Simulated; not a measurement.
Crystal: Na2S.

```
S Na
1.0
     0.00000    3.27350    3.27350
     3.27350    0.00000    3.27350
     3.27350    3.27350    0.00000
S Na
1 2
Cartesian
  0.0000 0.0000 0.0000
  4.9102 4.9102 4.9102
  1.6367 1.6367 1.6367
```

Base run:

* Program: an electronic-structure code
* Functional: PBEsol
* Potentials or basis: all-electron LAPW, scalar-relativistic
* Cutoff: 143 eV
* Density cutoff: 573 eV
* Basis error allowed: 0.002 eV/atom
* k mesh: 7 × 7 × 7
* Occupations: fermi-dirac, width 0.05 eV
* Spin: no spin polarisation

Its results: band gap on the k mesh 2.36 eV, direct; pressure -0.6 GPa.

Problem. The run is repeated on the same cell with these changes: functional from PBEsol to r2SCAN. What comes out?

Solution. Band gap on the k mesh 3.03 eV, direct; pressure -0.5 GPa.

r2SCAN gives the wider gap, since meta-GGAs in the generalised Kohn-Sham scheme recover part of the derivative discontinuity.

Not every run made on this cell is shown here.

Wall-clock times with 3 atoms in the input: PBEsol band structure, 3.5 s on 2 threads of AMD EPYC 7R32 (Zen 2); r2SCAN band structure, 4.3 s on 2 threads of Arm Neoverse V2. The times give a sense of scale, and aren't a controlled comparison. The hosts were shared with other jobs. The program was a development build.
